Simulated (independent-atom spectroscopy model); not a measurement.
Simulated ion backscattering from a thin film (Rutherford cross sections with L'Ecuyer screening, mean atomic weights, no energy loss or resonances); ideal resolution, and atoms about as light as the ion give no peak. Conditions: 1 MeV ⁴He ions, scattering angle 120°.

Q: Which composition gives this spectrum?

```
energy (keV)  relative intensity
         134                 2.9
         464                77.8
         650               100.0
```

In this model the signal per atom, relative to the largest, is 0.0292 for the peak at 134, 0.311 for the peak at 464, 1.00 for the peak at 650.

A. Li₄SiO₄
B. Li₂Si₂O₅
C. Li₈SiO₆
D. Li₆Si₂O₇

A: B. Assignments: 134 Li, 464 O, 650 Si. Intensity over signal per atom gives Li 2.9/0.0292 ≈ 100, O 77.8/0.311 ≈ 250, Si 100.0/1.00 ≈ 100, in the ratio 2 : 5 : 2.
